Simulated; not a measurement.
TiOs under pressure

These are results of DFT PBEsol, scalar-relativistic, plane waves, PAW, not measurements. Cutoff 420 eV, 14×14×14 k-points (Γ-centred), Fermi-Dirac smearing of 0.15 eV. No spin polarisation. Phonons by linear response, acoustic sum rule imposed.

Equilibrium structure at this level:
```
CELL_PARAMETERS angstrom
3.06186 0.00000 0.00000
0.00000 3.06186 0.00000
0.00000 0.00000 3.06186
ATOMIC_POSITIONS crystal
Ti 0.50000 0.50000 0.50000
Os 0.00000 0.00000 0.00000
```

In a metal, frequencies and elastic constants depend on the k mesh and the smearing, soft modes and shear constants most. Spin–orbit coupling is left out, which matters for heavy elements.

Q: The cell is relaxed again at 8 and 25 GPa. How do volume, gap and optical modes at Γ (cm⁻¹, counted from the lowest optical one; a degenerate one stands once) change?

A:
|  | 0 GPa | 8 GPa | 25 GPa |
| --- | --- | --- | --- |
| V/V0 | 1.000 | 0.972 | 0.924 |
| gap (eV) | 0.00 | 0.00 | 0.00 |
| mode 1 | 233 | 249 | 278 |

Time and hardware: 3 timed runs behind this (PBEsol phonon) took 18 to 21 s of wall time each, on one thread of Intel Xeon 6975P-C (Granite Rapids). The hosts were shared with other jobs. The program was a development build.
